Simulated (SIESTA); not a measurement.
Runs of SIESTA 5.4.2 on NiO2. The structure is trigonal, space group P-3m1 (No. 164). The conventional cell has a = 2.799 Å, b = 2.799 Å, c = 4.618 Å, α = 90.00°, β = 90.00°, γ = 120.00°. Around Ni (site symmetry -3m) lie 6 O at 1.88 Å. O (site symmetry 3m) has 3 Ni at 1.88 Å as nearest neighbours. The cell comes from a database or a generator and needn't be the stable form of this composition.

```tsv
task	level	potentials or basis	spin	U	fixed moment (μB)	cell	hubbard projector method	broadening (eV)	window to (eV)	optical mesh offset	U from the first cycle	energy shift	other keys	gap on the mesh (eV)	pressure (GPa)	moment (μB)	largest force (eV/Å)
optical spectrum	WC+U	PseudoDojo 0.5 standard (PBE files), SZP (energy shift 0.002 Ry)	collinear, random start	Ni d U = 4 eV	1.0	as given	2	0.3 eV	40 eV	true	-	0.002 Ry	-	-	(a)	1.00	0.32
density of states	PBEJsJrLO+U	PseudoDojo 0.5 standard (PBE files), DZP (energy shift 0.002 Ry)	collinear, ferromagnetic start	Ni d U = 2 eV	-	atoms moved at random, drawn with an rms of 0.05 Å	1	0.05 eV	15 eV	-	yes	0.002 Ry	-	1.05	-1.1	0.00	1.79
atomic charges	PBE-libxc+U	PseudoDojo 0.4 standard (PBEsol files), DZP (energy shift 0.002 Ry)	collinear, random start	Ni d U = 2 eV	-	atoms moved at random, drawn with an rms of 0.02 Å	1	-	-	-	yes	0.002 Ry	mixer = Broyden; weight = 0.02; history = 20; diag = QR; …	1.19	4.2	0.00	0.67
relaxation of the atoms	BLYP+U	SPMS 1.0 NC or PseudoDojo by element (PBE files), DZP (energy shift 0.02 Ry)	collinear, ferromagnetic start	Ni d U = 1 eV	-	atoms relaxed	1	-	-	-	yes	0.02 Ry	pp_xc = pbesol; mixer = Broyden; weight = 0.1; history = 5	1.11	-8.9	0.00	0.02
```

Alike in all rows: k mesh 11 × 11 × 6; smearing fermi-dirac 0.05 eV; grid cutoff 800 Ry.

Problem. Estimate the missing entries.

Solution. (a) 7.4.

Caveats: the potentials were made for another functional, which shifts forces and pressure; the basis of atomic orbitals isn't converged, which shifts pressures, moduli and gaps; semicore shells carry a single zeta, which can move pressures by several GPa and volumes by a few percent (some runs); an odd mesh through Γ misses points on the zone boundary, where band edges often lie (some runs); the basis holds too few empty states to meet the f-sum rule, so the spectrum is short of weight at high energy (some runs); the Hubbard term doesn't enter the transition strengths (some runs); short orbitals over semicore shells can move pressures by several GPa (some runs).

Time and hardware: 4 timed runs behind this (inputs of 3 atoms) took 3.9 to 6 min of wall time each, on one thread of Arm Neoverse V1. For example: BLYP+U relaxation, 3.9 min. Launch command of the longest: `siesta < NiO2.fdf > NiO2.out 2>&1`. The hosts were shared with other jobs.
